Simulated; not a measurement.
# TiBr3: starts and ends of a spin-polarised SCF, part 2 of 2

Aim: see which self-consistent states TiBr3 reaches from different starts at one fixed geometry, and which of them is lowest. TiBr₃ is taken in the deposited crystal structure (space group R-3), 8 atoms in the cell. Source: COD entry 1535636.

DFT r2SCAN, PAW, plane waves, scalar-relativistic. The steps go on from the part before.

**6. Parallel moments, default search for lower states**

Contents of input.yaml:

```yaml
crystal:
  lattice:
    - [3.23900161, 1.87003845, 6.21067]
    - [-3.23900161, 1.87003845, 6.21067]
    - [0.0, -3.7400769, 6.21067]
  atoms:
    - { symbol: Br, position: [0.9209, 0.5721, 0.2679] }
    - { symbol: Br, position: [0.5721, 0.2679, 0.9209] }
    - { symbol: Br, position: [0.2679, 0.9209, 0.5721] }
    - { symbol: Br, position: [0.0791, 0.4279, 0.7321] }
    - { symbol: Br, position: [0.4279, 0.7321, 0.0791] }
    - { symbol: Br, position: [0.7321, 0.0791, 0.4279] }
    - { symbol: Ti, position: [0.6664, 0.6664, 0.6664], spin: 1.0 }
    - { symbol: Ti, position: [0.3336, 0.3336, 0.3336], spin: 1.0 }
magnetization:
  spin_polarized: true
hamiltonian:
  xc: r2scan
  pseudopotentials: { kind: paw }
basis:
  ecutwfc: 500
kpoints:
  mp_grid: { grid: [4, 4, 4] }
scf:
  occupations: { method: gaussian, width: 0.02 }
output:
  forces: true
  stress: true
```

Output (excerpt; [...] marks lines left out):

```text
[... 25 lines as in an earlier run ...]
Starting moments: Σ|m| = 2 μB on 2 of 8 sites
[... 2 lines as in an earlier run ...]
SCF iter   1: F=—  HF=-21777.809834 eV  |F-HF|=—  |Δ(HF+E_count)|=         —  Δρ=1.57e-2 (↑1.57e-2 ↓1.36e-2)  dr2=5.07e0  dr2_τ=1.94e-2  dr2_m=6.53e-2  M=2.000 μB ∫|m|=2.309 μB  β_m=1.00  ethr=3.10e-3  ⟨swp⟩=10.1  Hψ=5720  notcnv=0
[...]
[... 1 line as in an earlier run ...]
[...]
[... 1 line as in an earlier run ...]
[...]
Symmetry: 1 space group operations
k-points: 36 of 64 (time reversal used)
[...]
Starting moments: Σ|m| = 2 μB on 2 of 8 sites; this step starts from the density that it was given
[...]
[... 1 line as in an earlier run ...]
[...]
Absolute magnetization: 2.2678 μB (∫|ρ↑−ρ↓|, with the PAW one-centre terms)
Spin contamination: 0.0181 ħ² per cell (⟨S²⟩ above its minimum at these occupations)
[...]
Free energy (F): -21777.480076 eV
[...]
E sigma→0 (E₀):  -21777.480076 eV
Fermi energy:    5.016512 eV
[...]
--- Forces (eV/Å), atoms counted from 1 ---
  atom   1  Br     0.07307588    -0.06330197     0.00909083
  atom   2  Br    -0.02849323    -0.00278051     0.06500715
  atom   3  Br     0.06050927     0.06251199     0.00807475
  atom   4  Br    -0.04058419     0.04167949    -0.06397040
  atom   5  Br     0.09248379     0.00891670     0.00935402
  atom   6  Br    -0.03718688    -0.04567730    -0.06703121
  atom   7  Ti    -0.06342714    -0.03995999     0.02969928
  atom   8  Ti    -0.05632516     0.03858051     0.00977147
[...]
--- Stress (GPa, compression-positive) ---
        0.359940       0.002063      -0.098262
        0.002053       0.374282       0.001879
       -0.098332       0.001872       0.529788
  P = ⅓ Tr σ = 0.4213 GPa (4.213 kbar)
--- Band table (eV; the first three rows and the last of 72) ---
[...]
```

Wall time 13 min (2 threads of an x86-64 CPU, shared host); peak memory 2.5 GiB.

End: ferromagnetic, site moments Ti7 0.86, Ti8 0.86 μB, total 2.00 μB per cell, a gap of 0.42 eV on the k-mesh. It lies 0.7 meV/atom below the lowest state so far (step 2).

**7. Opposed moments +-, default search for lower states**

input.yaml, as its differences from that of step 6:

```diff
@@ -13,3 +13,3 @@
     - { symbol: Ti, position: [0.6664, 0.6664, 0.6664], spin: 1.0 }
-    - { symbol: Ti, position: [0.3336, 0.3336, 0.3336], spin: 1.0 }
+    - { symbol: Ti, position: [0.3336, 0.3336, 0.3336], spin: -1.0 }
 magnetization:
```

Output (excerpt; [...] marks lines left out):

```text
[... 25 lines as in an earlier run ...]
Starting moments: Σ|m| = 2 μB on 2 of 8 sites
Starting magnetic order: antiferromagnet; an inversion exchanges its spin sublattices: spin-degenerate at every k-point
[... 2 lines as in an earlier run ...]
SCF iter   1: F=—  HF=-21777.557739 eV  |F-HF|=—  |Δ(HF+E_count)|=         —  Δρ=1.45e-2 (↑1.45e-2 ↓1.45e-2)  dr2=5.22e0  dr2_τ=1.87e-2  dr2_m=4.36e-2  M=-0.000 μB ∫|m|=2.090 μB  β_m=0.30  ethr=3.10e-3  ⟨swp⟩=8.5  Hψ=5505  notcnv=0
[...]
[... 1 line as in an earlier run ...]
[...]
Symmetry: 1 space group operations
k-points: 36 of 64 (time reversal used)
[...]
Starting moments: Σ|m| = 2 μB on 2 of 8 sites; this step starts from the density that it was given
[...]
[... 1 line as in an earlier run ...]
[...]
[... 1 line as in an earlier run ...]
[...]
[... 1 line as in an earlier run ...]
[...]
WARN: an SCF from ferromagnetic starting moments (0.00, 0.00, 0.00, 0.00, 0.00, 0.00, -1.00, -1.00 Bohr magnetons, atom by atom) was not made, by what the run has read of turns of its moments that order reads lower: the deck asks for what bars it, or types moments that do [...]
Magnetization: 0.0000 μB (33.0000 up, 33.0000 down)
Absolute magnetization: 2.1368 μB (∫|ρ↑−ρ↓|, with the PAW one-centre terms)
Spin contamination: 1.0107 ħ² per cell (⟨S²⟩ above its minimum at these occupations)
[...]
Free energy (F): -21777.452776 eV
[...]
E sigma→0 (E₀):  -21777.452776 eV
Fermi energy:    5.040120 eV
[...]
--- Forces (eV/Å), atoms counted from 1 ---
  atom   1  Br    -0.03590836    -0.08365850     0.07792867
  atom   2  Br    -0.05238189    -0.07442889     0.07225564
  atom   3  Br     0.04241114     0.08730684    -0.02870864
  atom   4  Br     0.02975080     0.11731496    -0.02925828
  atom   5  Br     0.09281121     0.08990262    -0.02698984
  atom   6  Br    -0.00907080    -0.01920466    -0.05197127
  atom   7  Ti    -0.14909354     0.01373609     0.00092921
  atom   8  Ti     0.08149590    -0.13098550    -0.01418666
[...]
--- Stress (GPa, compression-positive) ---
        0.604155      -0.104535       0.170138
       -0.104538       0.487297       0.291588
        0.170150       0.291598       0.508378
  P = ⅓ Tr σ = 0.5333 GPa (5.333 kbar)
--- Band table (eV; the first three rows and the last of 72) ---
[...]
```

Caution: the run may have ended on a state that is not the lowest.

Wall time 15 min (2 threads of an x86-64 CPU, shared host); peak memory 2.3 GiB.

End: antiferromagnetic (magnetic neighbours of Ti8 with a moment over 0.3 of its own that point the other way: 3 of 3 at 3.74 Å, 1 of 1 at 6.20 Å), site moments Ti7 0.82, Ti8 -0.82 μB, total 0.00 μB per cell, a gap of 0.61 eV on the k-mesh. Against step 6, the lowest until now, it is 3.4 meV/atom higher.

**8. Parallel moments scaled by 0.1, plain SCF**

input.yaml, as its differences from that of step 7:

```diff
@@ -12,4 +12,4 @@
     - { symbol: Br, position: [0.7321, 0.0791, 0.4279] }
-    - { symbol: Ti, position: [0.6664, 0.6664, 0.6664], spin: 1.0 }
-    - { symbol: Ti, position: [0.3336, 0.3336, 0.3336], spin: -1.0 }
+    - { symbol: Ti, position: [0.6664, 0.6664, 0.6664], spin: 0.1 }
+    - { symbol: Ti, position: [0.3336, 0.3336, 0.3336], spin: 0.1 }
 magnetization:
@@ -25,2 +25,3 @@
   occupations: { method: gaussian, width: 0.02 }
+  lower_state_search: "off"
 output:
```

Output (excerpt; [...] marks lines left out):

```text
[... 25 lines as in an earlier run ...]
Starting moments: Σ|m| = 0.2 μB on 2 of 8 sites
[... 2 lines as in an earlier run ...]
SCF iter   1: F=-21767.289322 eV  HF=-21778.302679 eV  |F-HF|=1.10e1  |Δ(HF+E_count)|=         —  Δρ=2.47e-2 (↑2.47e-2 ↓1.76e-2)  dr2=1.25e1  dr2_τ=4.51e-2  dr2_m=5.39e-2  M=0.674 μB ∫|m|=0.679 μB  β_m=1.00  ethr=3.10e-3  ⟨swp⟩=10.1  Hψ=5826  notcnv=0
[...]
[... 1 line as in an earlier run ...]
[...]
spin-set hold released at iteration 5 (site moments contracting): the magnetisation degrees of freedom join the quasi-Newton model from the next iteration; the mixer history was flushed
[...]
SCF iter  19: F=-21777.474405 eV  HF=-21777.474405 eV  |F-HF|=2.92e-8  |Δ(HF+E_count)|=   8.92e-8  Δρ=2.17e-6 (↑2.17e-6 ↓2.05e-6)  dr2=3.10e-8  dr2_τ=5.75e-10  dr2_m=4.92e-10  M=2.000 μB ∫|m|=2.275 μB  ethr=1.52e-10  ⟨swp⟩=11.0  Hψ=4524  notcnv=0
[...]
[... 1 line as in an earlier run ...]
SCF converged after 19 iterations
Magnetization: 2.0000 μB (34.0000 up, 32.0000 down)
Absolute magnetization: 2.2733 μB (∫|ρ↑−ρ↓|, with the PAW one-centre terms)
Spin contamination: 0.0189 ħ² per cell (⟨S²⟩ above its minimum at these occupations)
[...]
Free energy (F): -21777.474405 eV
[...]
E sigma→0 (E₀):  -21777.474405 eV
Fermi energy:    5.051070 eV
[... 32 lines left out: energy terms, forces, stress ...]
```

Wall time 44 s (2 threads of an x86-64 CPU, shared host); peak memory 1.5 GiB.

Nothing new: the 19 iterations lead to the state found in step 2 (ferromagnetic).

**9. The runs side by side**

```csv
step,iterations,state,moments of Ti7 Ti8 (μB),total (μB),gap (eV),pressure (GPa),above lowest (meV/atom)
2,19,2,0.86 0.86,2.00,0.52,0.4,0.7
3,28,2,-0.86 -0.86,-2.00,0.52,0.4,0.7
4,9,4,0.00 0.00,0.00,none,-0.7,96.0
5,16,2,0.86 0.86,2.00,0.52,0.4,0.7
6,34,1,0.86 0.86,2.00,0.42,0.4,0.0
7,36,3,0.82 -0.82,0.00,0.61,0.5,3.4
8,19,2,0.86 0.86,2.00,0.52,0.4,0.7
```

States are numbered from the lowest. Starts by step: 2 parallel moments, plain SCF; 3 opposed moments +-, plain SCF; 4 no spin polarisation; 5 spin on, no moments given (the program may seed its own), plain SCF; 6 parallel moments, default search for lower states; 7 opposed moments +-, default search for lower states; 8 parallel moments scaled by 0.1, plain SCF.

The 7 runs of this session took 31 min in all, from 14 s to 15 min each.

Decimal logarithm of the largest residual (eV) by iteration, counted through all cycles of a run:

```csv
iteration,step 2,step 3,step 4,step 5,step 6,step 7,step 8
1,1.1,1.1,-0.2,2.2,0.7,0.7,1.1
2,0.4,0.4,-0.6,1.0,0.3,0.5,0.4
3,0.0,0.1,-0.8,0.5,-0.6,-0.4,0.1
4,-1.2,0.0,-1.8,0.9,-0.5,-0.8,-0.9
5,-1.8,0.3,-3.4,-0.1,-1.5,-1.5,-1.2
7,-1.1,0.9,-5.3,-0.4,-2.4,-1.4,-1.2
11,-3.1,1.2,-,-2.5,-4.6,-3.9,-3.2
14,-5.0,-0.2,-,-5.1,-6.0,-5.4,-4.8
17,-6.2,-1.1,-,-,-7.7,-6.9,-6.2
20,-,-2.7,-,-,-1.5,-8.0,-
23,-,-4.3,-,-,-3.8,-3.7,-
26,-,-6.2,-,-,-6.9,-4.7,-
30,-,-,-,-,-7.9,-7.5,-
33,-,-,-,-,-2.6,-7.8,-
36,-,-,-,-,-,-4.0,-
```

**10. What came out**

This closing draws on all 2 parts.

```
         quantity                                                      value
  distinct states                                    4 from 7 converged runs
     lowest state                                              ferromagnetic
      its moments                                      Ti7 0.86, Ti8 0.86 μB
     total moment                                           2.00 μB per cell
gap on the k-mesh                                                    0.42 eV
         pressure                                                    0.4 GPa
    largest force                                                 0.097 eV/Å
       next state                         ferromagnetic, 0.7 meV/atom higher
    highest state  non-magnetic (no spin polarisation), 96.0 meV/atom higher
```

In words: 7 runs converged, to 4 different states. Switching spin polarisation off costs 96.0 meV/atom in free energy, smearing entropy included. The best antiferromagnetic state lies 3.4 meV/atom above the best ferromagnetic one. The lowest state was reached only where the symmetry that the plain starts keep was let go. These are lowest states among those tried, not proven ground states.

These are semilocal Kohn-Sham gaps, which aren't the measured quantity. Such gaps usually fall short of the measured ones.
